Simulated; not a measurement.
## CdCl2: distorted cells

Theory: DFT PBE, scalar-relativistic, plane waves, PAW.

Settings: cutoff 420 eV, Γ-centred mesh 9×9×9 on the computed 3-atom cell, Gaussian smearing of 0.02 eV; no spin polarisation.

Reference cell:

```xyz
3
Lattice="1.9267 1.1124 5.8192 -1.9267 1.1124 5.8192 0.0000 -2.2248 5.8192" Properties=species:S:1:pos:R:3 pbc="T T T"
Cd    0.0000    0.0000    0.0000
Cl    0.0000    0.0000   13.0932
Cl    0.0000    0.0000    4.3644
```

Each variant moves atoms of this cell by the vectors given, if any (Å), and then applies a symmetric strain (tensor components, Cartesian axes). The reference cell isn't relaxed at this level. Energies are per atom at zero smearing, counted from the lowest variant. Pressure is positive in compression.

1. strain (xx yy zz yz xz xy, %) -0.18 0.67 1.03 -0.52 -1.00 -0.45; moves: Cl2 (-0.036, 0.019, -0.061); Cl3 (0.036, -0.019, 0.061)
2. strain (xx yy zz yz xz xy, %) 5.02 -1.91 -0.70 -0.53 0.91 -6.00; moves: Cl2 (-0.012, 0.007, 0.034); Cl3 (0.012, -0.007, -0.034)
3. strain (xx yy zz yz xz xy, %) -2.90 -2.90 -5.90 0.00 0.00 0.00; moves: Cl2 (0.000, 0.000, 0.184); Cl3 (0.000, 0.000, -0.184)
4. strain (xx yy zz yz xz xy, %) 0.67 0.67 3.67 0.00 0.00 0.00; moves: Cl2 (0.000, 0.000, -0.037); Cl3 (0.000, 0.000, 0.037)
5. strain (xx yy zz yz xz xy, %) -0.62 -4.39 -2.70 0.44 -2.00 -1.23; moves: Cd1 (0.018, -0.053, -0.057); Cl2 (-0.031, 0.029, 0.041); Cl3 (0.014, 0.024, 0.016)
6. strain (xx yy zz yz xz xy, %) 2.24 2.24 3.74 0.00 0.00 0.00; moves: Cl2 (0.000, 0.000, -0.037); Cl3 (0.000, 0.000, 0.037)

**Question.** Order the variants by energy, lowest first.

**Answer.** 4 (0.0 meV/atom), 6 (3.3 meV/atom), 1 (9.8 meV/atom), 2 (38.8 meV/atom), 5 (70.5 meV/atom), 3 (93.7 meV/atom).

**Question.** Order them by pressure, highest first.

**Answer.** 5 (6.49 GPa), 3 (3.94 GPa), 1 (2.43 GPa), 4 (0.08 GPa), 2 (-0.08 GPa), 6 (-1.28 GPa).

Time and hardware: 6 timed runs behind this (PBE single point; inputs of 3 atoms) took 11 to 72 s of wall time each (median 32 s), on one thread (processor not recorded). Launch command: `dft run input.yaml --threads 1 --pin off --max-ram 1331MiB --backend cpu --events-out ev --progress --plain --runs-dir out`. The program was a development build.
